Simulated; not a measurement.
BaZnCO3F2 — 67Zn NMR of the central transition

Cell: a measured structure from the Crystallography Open Database (COD) whose atoms were relaxed with PBE, the cell held.

```yaml
crystal:
  lattice:
    - [4.85230, 0.00000, 0.00000]
    - [-2.42615, 4.20222, 0.00000]
    - [0.00000, 0.00000, 9.85400]
  atoms:
    - { symbol: Ba, position: [0.00000, 0.00000, 0.00000] }
    - { symbol: Ba, position: [0.00000, 0.00000, 0.50000] }
    - { symbol: Zn, position: [0.33333, 0.66667, 0.25000] }
    - { symbol: Zn, position: [0.66667, 0.33333, 0.75000] }
    - { symbol: C, position: [0.66667, 0.33333, 0.25000] }
    - { symbol: C, position: [0.33333, 0.66667, 0.75000] }
    - { symbol: O, position: [0.37525, 0.27108, 0.25000] }
    - { symbol: O, position: [0.10417, 0.37525, 0.75000] }
    - { symbol: O, position: [0.72892, 0.10417, 0.25000] }
    - { symbol: O, position: [0.62475, 0.72892, 0.75000] }
    - { symbol: O, position: [0.89583, 0.62475, 0.25000] }
    - { symbol: O, position: [0.27108, 0.89583, 0.75000] }
    - { symbol: F, position: [0.33333, 0.66667, 0.04398] }
    - { symbol: F, position: [0.66667, 0.33333, 0.54398] }
    - { symbol: F, position: [0.66667, 0.33333, 0.95602] }
    - { symbol: F, position: [0.33333, 0.66667, 0.45602] }
```

Atom numbers follow the list; atoms alike are taken as one site, whose name carries the number of the first.

All values are calculated (DFT, PBE, plane waves and PAW, scalar-relativistic, 420 eV cutoff, Γ-centred 5×5×3 k-points, Fermi–Dirac smearing 0.02 eV), not measured.

67Zn has I = 5/2 and Q = 122.0 mb (Pyykkö 2018); at 14.1 T its Larmor frequency is ν₀ = 37.6 MHz. Only the quadrupole interaction is simulated: positions count from each site's isotropic chemical shift, and J coupling is left out, as are shift anisotropy and dipolar coupling, which fast spinning averages.

Simulated pattern of one Zn site (fast magic-angle spinning, Gaussian broadening 0.3 kHz):

offset (kHz), height and a bar:
```
   -13.88          0 
   -13.55          0 
   -13.23          3 #
   -12.90          4 #
   -12.58          4 #
   -12.25          4 #
   -11.92          5 #
   -11.60          5 #
   -11.27          5 #
   -10.95          5 #
   -10.62          5 #
   -10.29          5 ##
    -9.97          5 ##
    -9.64          5 ##
    -9.32          6 ##
    -8.99          6 ##
    -8.66          9 ###
    -8.34         68 ####################
    -8.01         69 #####################
    -7.69         47 ##############
    -7.36         40 ############
    -7.03         36 ###########
    -6.71         35 ##########
    -6.38         32 ##########
    -6.06         32 ##########
    -5.73         32 #########
    -5.40         31 #########
    -5.08         31 #########
    -4.75         32 ##########
    -4.43         33 ##########
    -4.10         34 ##########
    -3.77         36 ###########
    -3.45         39 ############
    -3.12         42 #############
    -2.80         49 ###############
    -2.47         61 ##################
    -2.14        100 ##############################
    -1.82         66 ####################
    -1.49          1 
    -1.17          0
```

**Question.** Which |C_Q| and η does the pattern imply?

**Answer.** The pattern spans 11.4 kHz before broadening and its centre of gravity is at -5.32 kHz, which fixes P_Q; the places of the horns and steps fix η. That gives P_Q = 5.78 MHz, |C_Q| = 5.78 MHz and η = 0.00. The sign of C_Q can't be read from the pattern.

An axis of threefold or higher order runs through Zn, so V_zz lies along it and η is zero.

The relaxation (4 steps) took 27 s of wall time (27 s of CPU time) and 0.7 GiB at its peak, on 1 thread of Intel Xeon Platinum 8488C (Sapphire Rapids) (x86_64; 2 cores open to the job, memory cap 2.5 GiB, no GPU), a shared host with a load of 0.2 a core.
